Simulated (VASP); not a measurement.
MgSe in VASP 6.6.1, single-point calculation

INCAR

```
LASPH = .TRUE.
NSW = 0
PREC = Accurate
ISMEAR = -1
ALGO = Normal
LREAL = .FALSE.
LWAVE = .FALSE.
NELM = 73
ENCUT = 520
EDIFF = 1E-7
ISIF = 2
LCHARG = .FALSE.
SIGMA = 0.02
GGA = PE
IBRION = -1
NBANDS = 11
```

KPOINTS

```
KPOINTS created by Atomic Simulation Environment
0
Gamma
8 8 8
0 0 0
```

POSCAR

```
Mg Se
 1.0000000000000000
     0.0000000000000000    2.9735406499518717    2.9735406499518717
     2.9735406499518717    0.0000000000000000    2.9735406499518717
     2.9735406499518717    2.9735406499518717    0.0000000000000000
 Mg  Se
   1   1
Cartesian
  0.0000000000000000  0.0000000000000000 -0.0000000000000000
  1.4867703249759356  1.4867703249759356  1.4867703249759356
```

The recommended PBE PAW datasets give the neutral cell 8 valence electrons.

Command

```
mpirun -np 1 vasp_std
```

Question: How does this run end, and what does it give?

Answer: It converged. Results: gap between bands v and c on the k mesh 2.64 eV; least direct gap on the k mesh 2.64 eV; pressure 1.1 GPa. Band v is the last that the valence electrons fill when counted band by band, and c is the next.

OSZICAR

```
N       E                     dE             d eps       ncg     rms          rms(c)
DAV:   1     0.252932472120E+02    0.25293E+02   -0.33091E+03   646   0.576E+02
DAV:   2    -0.605695033211E+01   -0.31350E+02   -0.30225E+02   763   0.921E+01
DAV:   3    -0.785583451859E+01   -0.17989E+01   -0.17967E+01   766   0.254E+01
DAV:   4    -0.786793125250E+01   -0.12097E-01   -0.12096E-01   753   0.251E+00
DAV:   5    -0.786803016911E+01   -0.98917E-04   -0.98916E-04   797   0.218E-01    0.299E+00
DAV:   6    -0.754490899184E+01    0.32312E+00   -0.67908E-01   695   0.291E+00    0.182E+00
DAV:   7    -0.751044429595E+01    0.34465E-01   -0.25561E-01   734   0.193E+00    0.102E+00
DAV:   8    -0.751591945975E+01   -0.54752E-02   -0.14361E-02   722   0.625E-01    0.368E-01
DAV:   9    -0.751567094878E+01    0.24851E-03   -0.52085E-04   740   0.109E-01    0.194E-01
DAV:  10    -0.751578385269E+01   -0.11290E-03   -0.53939E-04   707   0.974E-02    0.277E-02
DAV:  11    -0.751579414798E+01   -0.10295E-04   -0.62637E-05   725   0.311E-02    0.281E-02
DAV:  12    -0.751579580729E+01   -0.16593E-05   -0.76668E-06   764   0.119E-02    0.260E-03
DAV:  13    -0.751579585318E+01   -0.45888E-07   -0.12459E-07   734   0.188E-03
   1 F= -.75157959E+01 E0= -.75157959E+01  d E =-.819772E-11
```

Standard output (part)

```
POSCAR found type information on POSCAR MgSe
 POSCAR found :  2 types and       2 ions
 LDA part: xc-table for (Slater+PW92), standard interpolation
 POSCAR, INCAR and KPOINTS ok, starting setup
 WAVECAR not read
 entering main loop
```

On sound settings PBE gives a gap of 2.64 eV on its mesh and a pressure of 1.1 GPa for the intended cell.

Timing: the VASP run behind this (2 atoms in its input) took 13 s on one MPI rank of Intel Xeon Platinum 8488C. The host was shared, so the time is rough.
